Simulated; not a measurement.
CuPd (Skaergaardite):

```
Pd Cu
1.0
     2.98800    0.00000    0.00000
     0.00000    2.98800    0.00000
     0.00000    0.00000    2.98800
Pd Cu
1 1
Direct
  0.50000 0.50000 0.50000
  0.00000 0.00000 0.00000
```

```yaml
Program: an electronic-structure code
Task: relaxation of cell and atoms
Functional: PBEsol
Potentials_or_basis: built-in PAW
Cutoff: "420 eV (not typed: the program's choice for these potentials)"
k_mesh: 9 × 9 × 9
Occupations: fermi-dirac, width 0.05 eV
Spin: no spin polarisation
```

At the start: volume 13.34 Å³/atom.

Task: Where does the relaxation end?

Result: It ends after 3 steps and the volume is 12.99 Å³/atom (-2.6 %); space group Pm-3m (No. 221, to 0.05 Å).

The path:
| step | energy change (eV) | largest force (eV/Å) | volume (Å³) |
| --- | --- | --- | --- |
| 1 | 0.0000 | 0.0000 | 26.68 |
| 2 | -0.0104 | 0.0000 | 25.98 |
| 3 | -0.0100 | 0.0000 | 25.98 |

Final structure:
```cif
data_structure
_symmetry_space_group_name_H-M 'P 1'
_symmetry_Int_Tables_number 1
_cell_length_a 2.9617
_cell_length_b 2.9617
_cell_length_c 2.9617
_cell_angle_alpha 90.000
_cell_angle_beta 90.000
_cell_angle_gamma 90.000
_cell_volume 25.98
loop_
_atom_site_label
_atom_site_type_symbol
_atom_site_fract_x
_atom_site_fract_y
_atom_site_fract_z
_atom_site_occupancy
Pd1 Pd 0.50000 0.50000 0.50000 1
Cu1 Cu 0.00000 0.00000 0.00000 1
```

Caveat: the plane-wave basis is chosen anew once the cell has moved, so the energies of steps on either side of that aren't comparable; the PAW data sets come from PBE, with cores solved anew for the run's functional, which leaves a small shift of forces and pressure.

Time and hardware: the PBEsol cell relaxation behind this (2 atoms in its input) needed 1.6 s on 2 threads of Intel Xeon 6975P-C (Granite Rapids), with a peak memory of 0.35 GiB. The command was `dft run input.yaml --threads 2 --pin off --max-ram 5632MiB --backend cpu --events-out ev --progress --plain --runs-dir out`. The host was shared with other jobs. The program was a development build.
